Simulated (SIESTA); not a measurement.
Runs of SIESTA 5.4.2 on SiO2 (Cristobalite). It takes space group P4_12_12 (No. 92, tetragonal). The conventional cell has a = 4.982 Å, b = 4.982 Å, c = 6.963 Å, α = 90.00°, β = 90.00°, γ = 90.00°. Si (site symmetry 2) is surrounded by 4 O at 1.60 to 1.61 Å. O (site symmetry 1) has 2 Si at 1.60 to 1.61 Å as nearest neighbours. 

```csv
task,level,potentials or basis,k mesh,gap on the mesh (eV),pressure (GPa),V0 of scaled cells (Å³/atom),B0 (GPa),largest force (eV/Å)
band structure,LDA,"PseudoDojo 0.4 standard (LDA files), DZP (energy shift 0.003 Ry)",6 × 6 × 4,5.94,1.3,-,-,0.36
band structure,PBE,"PseudoDojo 0.4 standard (PBE files), DZP (energy shift 0.003 Ry)",6 × 6 × 4,6.09,(a),-,-,0.77
equation of state,LDA,"PseudoDojo 0.4 standard (LDA files), DZP (energy shift 0.003 Ry)",4 × 4 × 3,-,-,14.52,161,-
band structure,PBEsol,"PseudoDojo 0.4 standard (PBEsol files), DZP (energy shift 0.003 Ry)",6 × 6 × 4,(c),6.0,-,-,0.64
equation of state,PBEsol,"PseudoDojo 0.4 standard (PBEsol files), DZP (energy shift 0.003 Ry)",4 × 4 × 3,-,-,14.94,(b),-
```

Alike in all rows: no spin polarisation; cell as given; smearing fermi-dirac 0.05 eV; grid cutoff 800 Ry; energy shift 0.003 Ry.

Q: Fill in the values left out.

A: (a) 8.5; (b) 152; (c) 6.04.

Caveats: the cell was measured hot, at 340 K; the basis of atomic orbitals isn't converged, which shifts pressures, moduli and gaps; the cell was scaled at fixed shape and fractional positions, which overstates the stiffness of a crystal with free parameters, most of all of layers and chains (some runs).

Wall times with 12 atoms in the input: LDA band structure, 2.4 min; PBEsol band structure, 2.5 min; PBE band structure, 2.6 min; LDA equation of state, 15 min; PBEsol equation of state, 16 min. They ran on one thread of Arm Neoverse V1. This isn't a like-for-like benchmark. The hosts were shared, so the times are rough.
